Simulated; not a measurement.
Na2MoO4: gradients before and after relaxing the atoms

Start: an entry of the Crystallography Open Database (COD), taken as it stands.

Space group Fd-3m:1 (No. 227); a = 9.1089 Å.

```
site  Wyckoff  site symmetry       x       y       z
  Na      16c           .-3m  0.6250  0.6250  0.1250
  Mo       8b           -43m  0.0000  0.0000  0.5000
   O      32e            .3m  0.8877  0.8877  0.3877
```

One atom of each set is listed; the run and its k-mesh use a cell of 14 atoms with edges of 6.44, 6.44, 6.44 Å.

The numbers come from a DFT calculation (PBE, plane waves and PAW, scalar-relativistic, 420 eV cutoff, Γ-centred 4×4×4 k-points, Fermi–Dirac smearing 0.02 eV).

The largest force at the start is 0.48 eV/Å. Relaxing the ions at fixed cell moves them by 0.010 Å at most (atom 7, O) and 0.008 Å rms. End positions:

Na (0.6250, 0.6250, 0.1250)
Mo (0.0000, 0.0000, 0.5000)
O (0.8871, 0.8871, 0.3871)

```tsv
site	moved (Å)	first shell before	first shell after	V_zz before (10²¹ V/m²)	η before
Na	0.000	6 O at 2.40 Å	6 O at 2.39 Å	1.02	0.00
O	0.010	1 Mo at 1.77 Å	1 Mo at 1.78 Å	2.32	0.00
```

Question: How do the gradients change?

Answer: 

| site | V_zz after | η after | change of V_zz |
| --- | --- | --- | --- |
| Na | 1.00 | 0.00 | -0.02 |
| O | 2.43 | 0.00 | +0.11 |

The largest change of V_zz is on O, from 2.32 to 2.43. In per cent, |V_zz| changes by -2 on Na, +5 on O (all sites that start above 0.5). Sites without a gradient aren't listed.

Without spin–orbit coupling (the program notes it for Mo) the gradients can shift by some per cent, and by up to a factor of two, as the program warns.

Timing: of two timed runs behind this (inputs of 14 atoms), the shorter needed 7.9 s of wall time and the longer 15 s, on one thread of Intel Xeon Platinum 8375C (Ice Lake). Launch command: `dft run input.yaml --threads 1 --pin off --max-ram 2560MiB --backend cpu --events-out ev --progress --plain --runs-dir out`. The hosts were shared, so the times are rough. The program was a development build.
